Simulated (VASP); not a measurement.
BaCd2P2:

```
Ba Cd P
1.0
     4.43720    0.00000    0.00000
    -2.21860    3.84273    0.00000
     0.00000    0.00000    7.61485
Ba Cd P
1 2 2
Direct
  0.00000 0.00000 0.00000
  0.33333 0.66667 0.63031
  0.66667 0.33333 0.36969
  0.33333 0.66667 0.26843
  0.66667 0.33333 0.73157
```

The cell comes from a database or a generator and needn't be the stable form of this composition.

| Item | Value |
| --- | --- |
| Program | VASP 6.6.1 |
| Task | single point |
| Functional | PBE |
| Potentials or basis | VASP PAW PBE potentials, release 64 (Ba_sv, Cd, P) |
| Cutoff | 520 eV |
| k mesh | 7 × 7 × 4 |
| Occupations | fermi-dirac, width 0.05 eV |
| Spin | no spin polarisation |

On this cell: pressure 0.7 GPa; largest force 0.126 eV/Å; band gap on the k mesh 0.69 eV, indirect (least direct gap 0.70 eV).

The same run follows on a disturbed copy (atoms moved at random, drawn with an rms of 0.05 Å):

```xyz
5
Lattice="4.4372 0.0000 0.0000 -2.2186 3.8427 0.0000 0.0000 0.0000 7.6149" Properties=species:S:1:pos:R:3 pbc="T T T"
Ba   -0.0458    0.0207   -0.0139
Cd    0.0365    2.5979    4.7985
Cd    2.1784    1.2307    2.8029
P     0.0082    2.5150    2.0442
P     2.2100    1.2656    5.5536
```

**Question.** What does the disturbed cell give?

**Answer.** The energy moves by +4.8 meV/atom; pressure 0.9 GPa; largest force 0.309 eV/Å; band gap on the k mesh 0.65 eV, indirect (least direct gap 0.67 eV).

Forces in eV/Å, atoms in the order of the input:
```
Ba   0.107 -0.115  0.027
Cd  -0.188 -0.230 -0.005
Cd   0.203  0.063 -0.042
P   -0.227  0.065 -0.174
P    0.104  0.217  0.194
```

Stress tensor (GPa, compression positive):
```
 0.65 -0.29  0.19
-0.29  1.11  0.18
 0.19  0.18  0.87
```

Caveats: spin-orbit coupling is left out, which moves the levels of the heavy elements; an odd mesh through Γ misses points on the zone boundary, where band edges often lie.

Timing: of two timed runs behind this (PBE single point; inputs of 5 atoms), the shorter took 80 s of wall time and the longer 4.3 min, on one MPI rank of Intel Xeon Platinum 8559C (Emerald Rapids). Launch command: `mpirun -np 1 vasp_std > vasp.out`. The hosts were shared with other jobs, which can slow a run.
